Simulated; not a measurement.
# Charge transition levels of the Ru on the Ti site in TiO$_{2}$, term by term

Method: DFT PBE+U, scalar-relativistic, plane waves, PAW. Run with 420 eV cutoff, 2×2×2 k-mesh, shifted by half a step, Gaussian smearing of 0.01 eV, collinear spin, U_eff Ti 4.0 eV on d shells.

Host crystal, relaxed:

```xyz
6
Lattice="-1.9090 1.9090 4.8876 1.9090 -1.9090 4.8876 1.9090 1.9090 -4.8876" Properties=species:S:1:pos:R:3 pbc="T T T"
Ti    0.0000    0.0000    0.0000
Ti    0.0000    1.9090    2.4438
O     0.0000    1.9090    4.4506
O     0.0000    0.0000    2.0068
O     0.0000    1.9090    0.4370
O     0.0000    0.0000    7.7683
```

The Ru on the Ti site was set at (0.000, 0.000, 0.000) of the host cell, in a supercell of 30 sites (356 Å³), relaxed at fixed cell in each charge q. The host's Kohn–Sham gap is 2.62 eV and its static dielectric constant 36.2 (mean). For each charge: the supercell's free energy over the neutral one with q electrons exchanged at the valence band top, F(q) − F(0) + qE_v; the image-charge term; and the term that aligns the potential far from the defect with the host's.

With moments and this functional the run may sit in a state above the lowest one.

| q | F(q) − F(0) + qE_v (eV) | image charge (eV) | alignment (eV) |
| --- | --- | --- | --- |
| +1 | -1.916 | 0.084 | 0.129 |
| 0 | 0.000 | 0.000 | 0.000 |
| -1 | 2.375 | 0.084 | -0.270 |

Problem. Add the terms and find the levels between neighbouring charges, ε(q/q′) = [A(q′) − A(q)]/(q − q′), with and without the two corrections.

Solution. A(q): -1.702 eV for +1, 0.000 eV for 0, 2.189 eV for -1.
```tsv
level	corrected (eV over E_v)	uncorrected (eV)
(+1/0)	1.70	1.92
(0/-1)	2.19	2.38
```

As a check, a point charge in a simple cubic cell of this volume has q²αe²/(2εL) = 0.080 q² eV (e² = 14.40 eV Å, α = 2.837, L = 7.09 Å); the shape of the real cell and the anisotropy of ε can change it somewhat. The term grows as q², so it pushes donor levels down and acceptor levels up.

Problem. Which of these charges is lowest with the Fermi level at the valence band top, at mid-gap and at the conduction band bottom?

Solution. The line A(q) + qE_F that lies lowest gives the charge: +1 at E_F = 0.00 eV, +1 at E_F = 1.31 eV, -1 at E_F = 2.62 eV. In charge -1 the cell has partly filled levels, from a carrier spread over the host's bands, a defect level that the small cell broadens into a band, or a degenerate defect level that the symmetric start can't split, so the levels beside it are doubtful. Charges beyond those computed could lie lower near the band edges.

Ru on the Ti site acts as a deep donor: its (+1/0) level lies in the upper half of the gap, at 1.70 eV, so the positive charge state is still favoured at mid-gap among those computed. Ru brings four more valence electrons than Ti. Neutral substitution therefore corresponds formally to Ru⁴⁺ with a partly filled t2g shell, probably lying above the O 2p valence band, and ionisation takes it towards Ru⁵⁺. Covalent mixing with oxygen would spread the removed charge over the neighbouring anions.

An added electron could enter the same shell, giving Ru³⁺, but the acceptor level is too uncertain to establish this or to fix the range of Fermi levels over which the neutral state is lowest. Although the image term alone would raise that level, the larger alignment term brings it down. The host gap is smaller than that known for TiO₂, as expected of a semilocal functional with a moderate U, so the donor's depth below the conduction band is less certain than its deep character.

Wall-clock times with 30 atoms in the input, where recorded: PBE+U single point, 7.2 s on 4 threads of Arm Neoverse V2; PBE+U relaxation (3 runs), 32 to 43 s each on 4 threads of AMD EPYC 9R45 (Zen 5). Launch command: `dft run input.yaml --threads 4 --pin off --max-ram 10240MiB --backend cpu --events-out ev --progress --plain --runs-dir out`. The times give a sense of scale, and aren't a controlled comparison. The machines were shared, so the times are rough. The program was a development build.
